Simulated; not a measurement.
## How far is PAW off for RbH?

```
CELL_PARAMETERS angstrom
0.06037 3.01850 3.01850
3.01850 0.06037 3.01850
3.07887 3.07887 0.00000
ATOMIC_POSITIONS crystal
Rb 0.00000 0.00000 0.00000
H 0.50000 0.50000 0.50000
```

Atoms are numbered in the order listed.

The cell is COD entry 9008709, as deposited and not checked against the literature; nothing was relaxed. The listed cell was then made from it by scaling, straining or moving an atom.

Methods: DFT, PBE, PAW with the program's default frozen-core files, scalar-relativistic; DFT, PBE, all-electron PAW with datasets made for the crystal, scalar-relativistic; DFT, PBE, all-electron LAPW, scalar-relativistic.

For PAW: a Γ-centred 9×9×9 k mesh, Fermi–Dirac smearing of 0.01 eV, cutoff 420 eV, no spin polarisation. The crystal-made all-electron datasets (AE datasets) take a cutoff of 200 eV at this cell. LAPW targets a basis error of 1 meV/atom. The runs share mesh, smearing and spin set-up. Plane-wave (PAW) pressures include the program's estimate of the Pulay term.

Stress and pressure are positive in compression.

The change that made this cell: xy engineering shear strain of +4 %.

```tsv
quantity	PAW	AE datasets	LAPW
pressure (GPa)	0.08	0.07	0.07
stress xy (GPa)	-0.32	-0.32	-0.32
band gap (eV)	3.028	3.028	3.028
```

Run times: 3 timed runs behind this (inputs of 2 atoms) took 4.5 to 9.5 s of wall time each, on one thread (processor not recorded). Launch command: `dft run input.yaml --threads 1 --pin off --max-ram 2048MiB --backend cpu --events-out ev --progress --plain --runs-dir out`. The program was a development build.
